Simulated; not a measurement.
Wanted: the native input for a run.

```
Task                : elastic constants
Functional          : revPBE
Dispersion          : D3(BJ)-ATM
Potentials or basis : built-in PAW
Cutoff              : 420 eV (not typed: the program's choice for these potentials)
k mesh              : 6 × 6 × 6
Occupations         : methfessel-paxton, width 0.01 eV
Spin                : no spin polarisation
Atoms under strain  : relaxed
```

The system is ThAs.

```xyz
2
Lattice="0.0000 2.9860 2.9860 2.9860 0.0000 2.9860 2.9860 2.9860 0.0000" Properties=species:S:1:pos:R:3 pbc="T T T"
Th    0.0000    0.0000    0.0000
As    2.9860    2.9860    2.9860
```

These files were run (other wordings do the same):

input.yaml

```yaml
crystal:
  lattice:
    - [0.0, 2.986, 2.986]
    - [2.986, 0.0, 2.986]
    - [2.986, 2.986, 0.0]
  atoms:
    - { symbol: Th, position: [0.0, 0.0, 0.0] }
    - { symbol: As, position: [0.5, 0.5, 0.5] }
hamiltonian:
  xc: revpbe
  pseudopotentials: { kind: paw }
  dispersion: d3bjatm
kpoints:
  mp_grid: { grid: [6, 6, 6] }
scf:
  occupations: { method: methfessel_paxton, width: 0.01 }
  initial_density: { chi_scale: 0.0 }
  n_extra_bands: 16
output:
  forces: true
  stress: true
elastic:
  mode: relaxed_ion
  stencil: two_point
```

Potentials or basis: built-in PAW.

Command:

```console
$ dft run input.yaml --threads 2 --pin off --max-ram 5120MiB --backend cpu --events-out ev --progress --plain --runs-dir out
```

Results of the run:

The pressure is -2.0 GPa, the band gap on the k mesh is none (metal or under the smearing width) and the elastic constants C11, C12, C44 are 202, 50, -37 GPa. The voigt bulk modulus is 100 GPa.

Caveat: the elastic tensor has a negative eigenvalue, so either the cell is unstable as it stands or the mesh is too thin; spin-orbit coupling is left out, which moves the levels of the heavy elements; pairwise dispersion overbinds metals, which lowers pressure and volume; the PAW data sets come from PBE, with cores solved anew for the run's functional, which leaves a small shift of forces and pressure.

Wall time 6.9 s on 2 threads of Arm Neoverse V1 (shared host), peak memory 0.39 GiB.
